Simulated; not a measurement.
## LiH₂N: field gradients at two levels of theory

Cell: a Materials Project structure (computed, not necessarily an observed phase), taken as it stands.

Space group I-4 (No. 82); a = 4.9358, c = 10.1979 Å.

```
site  Wyckoff  site symmetry       x       y       z
 Li1       2d           -4..  0.5000  0.0000  0.2500
 Li2       4f            2..  0.5000  0.0000  0.4934
 Li4       2a           -4..  0.0000  0.0000  0.0000
  H5       8g              1  0.5833  0.3345  0.8761
  H9       8g              1  0.2699  0.6131  0.3074
   N       8g              1  0.2308  0.7542  0.8844
```

One atom of each set is listed; the run and its k-mesh use a cell of 16 atoms with edges of 6.18, 6.18, 6.18 Å.

First run. Method: Kohn–Sham DFT, PBE, plane waves and PAW, scalar-relativistic, 420 eV cutoff, Γ-centred 8×8×8 k-points, Fermi–Dirac smearing 0.02 eV.

| site | V_zz (10²¹ V/m²) | η |
| --- | --- | --- |
| Li1 | -0.11 | 0.00 |
| Li2 | 0.11 | 0.70 |
| Li4 | 0.15 | 0.00 |
| H5 | 3.84 | 0.09 |
| H9 | 3.75 | 0.11 |
| N | -6.96 | 0.87 |

Second run. The same atoms and settings, except that the functional is r2SCAN and the cutoff is 500 eV.

Q: Given the first result, estimate the second.

A: 

| site | V_zz | η | change of V_zz |
| --- | --- | --- | --- |
| Li1 | -0.098 | 0.00 | +0.01 |
| Li2 | 0.11 | 0.74 | 0.00 |
| Li4 | 0.14 | 0.00 | -0.01 |
| H5 | 3.80 | 0.10 | -0.04 |
| H9 | 3.72 | 0.11 | -0.03 |
| N | -7.32 | 0.85 | -0.36 |

The largest change of V_zz is on N, from -6.96 to -7.32. In per cent, |V_zz| changes by -1 on H, +5 on N (all sites that start above 0.5).

With these PAW files V_zz is typically within 2 to 3 % of all-electron values, but misses above 10 % occur on Li.

Run times: of two timed runs behind this (inputs of 16 atoms), the shorter took 18 s of wall time and the longer 34 s, on one thread of Intel Xeon 6975P-C (Granite Rapids). Launch command: `dft run input.yaml --threads 1 --pin off --max-ram 2560MiB --backend cpu --events-out ev --progress --plain --runs-dir out`. The hosts were shared, and the program was a development build.
